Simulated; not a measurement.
Mg3MoN4 — 14N nuclear quadrupole resonance

Cell: a Materials Project structure (computed, not necessarily an observed phase), taken as it stands.

Space group C2/m (No. 12); a = 9.2084, b = 7.1719, c = 6.0706 Å, β = 90.64°.

```
site  Wyckoff  site symmetry       x       y       z
 Mg1       8j              1  0.3826  0.2321  0.1685
 Mg5       4i              m  0.1140  0.0000  0.3239
  Mo       4i              m  0.6698  0.0000  0.3298
  N9       4i              m  0.1235  0.0000  0.6825
 N11       8j              1  0.3767  0.7753  0.8197
 N15       4i              m  0.3562  0.0000  0.3669
```

One atom of each set is listed; the run and its k-mesh use a cell of 16 atoms with edges of 5.84, 5.84, 6.07 Å.

Method: Kohn–Sham DFT, r2SCAN, plane waves and PAW, scalar-relativistic, 500 eV cutoff, Γ-centred 5×5×5 k-points, Fermi–Dirac smearing 0.02 eV.

14N: I = 1, Q = 20.44 mb (year-2017 value). Static lattice, zero field.

Problem. At which frequencies do the 14N NQR lines lie?

Solution. For I = 1 the lines are ν± = (3/4)|C_Q|(1 ± η/3) and ν₀ = |C_Q|η/2.

```tsv
site	atoms	V_zz (10²¹ V/m²)	C_Q (MHz)	η	line frequencies (MHz)
N9	2	0.24	0.120	0.26	0.0154, 0.0820, 0.0974
N11	4	-0.72	-0.357	0.93	0.167, 0.185, 0.351
N15	2	1.02	0.502	0.84	0.212, 0.271, 0.483
```

At N9 V_zz points along its shortest bond, to Mo (within 9°).

At this cell the principal stresses reach 5 GPa in size with r2SCAN, which can matter for small gradients. The largest force is 0.5 eV/Å, so the atoms aren't at the calculated equilibrium and relaxing them would move these values. Without spin–orbit coupling (the program notes it for Mo) the gradients can shift by some per cent, and by up to a factor of two, as the program warns.

Hardware: 1 thread of Intel Xeon Platinum 8259CL CPU @ 2.50GHz (Skylake/Cascade Lake) (x86_64; 44 cores open to the job, memory cap 2.5 GiB, no GPU), a shared host with a load of 0.5 a core. Wall time 1.9 min, CPU time 1.9 min, peak memory 1.2 GiB.
